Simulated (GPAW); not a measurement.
Runs of GPAW 26.7.0 on NbCo2. The structure is cubic, space group Fd-3m (No. 227). The conventional cell has a = 6.774 Å, b = 6.774 Å, c = 6.774 Å, α = 90.00°, β = 90.00°, γ = 90.00°. Nb (site symmetry -43m) has 12 Co at 2.81 Å and 4 Nb at 2.93 Å as nearest neighbours. Co (site symmetry -3m) is surrounded by 6 Co at 2.39 Å. 

```csv
task,level,cell,k mesh,optimizer,fmax,max steps,convergence,gap on the mesh (eV),pressure (GPa),moment (μB),relaxed volume (Å³/atom)
relaxation of cell and atoms,PBEsol+D3(BJ)+ATM,relaxed,5 × 5 × 5,BFGS,0.02 eV/Å,60,density=1e-05 forces=0.0001,none,-0.2,1.11,(a)
relaxation of cell and atoms,PBEsol+D3(BJ),relaxed,5 × 5 × 5,BFGS,0.02 eV/Å,60,density=1e-05 forces=0.0001,none,-0.2,1.06,11.92
relaxation of cell and atoms,PBEsol+D3,relaxed,5 × 5 × 5,BFGS,0.02 eV/Å,60,density=1e-05 forces=0.0001,none,0.0,1.02,11.87
relaxation of cell and atoms,PBEsol,relaxed,5 × 5 × 5,BFGS,0.02 eV/Å,60,density=1e-05 forces=0.0001,none,-0.1,1.27,(b)
single point,PBEsol,as given,7 × 7 × 7,-,-,-,-,none,(c),0.98,-
```

Alike in all rows: potentials or basis PAW data sets generated in the run's folder for this functional, pw; spin collinear, ferromagnetic start; cutoff (eV) 600; smearing fermi-dirac 0.05 eV.

**Question.** Estimate the missing entries.

**Answer.** (a) 12.01; (b) 12.25; (c) -13.1.

Caveats: each step starts from the last one's moments, so a moment once lost doesn't come back (some runs); the real-space grid changes only in steps as the cell moves (some runs); pairwise dispersion overbinds metals, which lowers pressure and volume (some runs).

A k mesh can miss the band edges, and the runs leave out spin-orbit coupling on Nb.

A gap of «none» marks a metal or a gap under the smearing width.

Run times: 5 timed runs behind this (inputs of 6 atoms) took 4.7 to 11 min of wall time each (median 9.3 min), on one thread of Arm Neoverse V1 or Arm Neoverse V2. Among them: PBEsol single point, 4.7 min; PBEsol+D3(BJ) cell relaxation, 9.3 min; PBEsol cell relaxation, 9.4 min; PBEsol+D3 cell relaxation, 11 min. The times give a sense of scale, and aren't a controlled comparison. The hosts were shared with other jobs, which can slow a run.
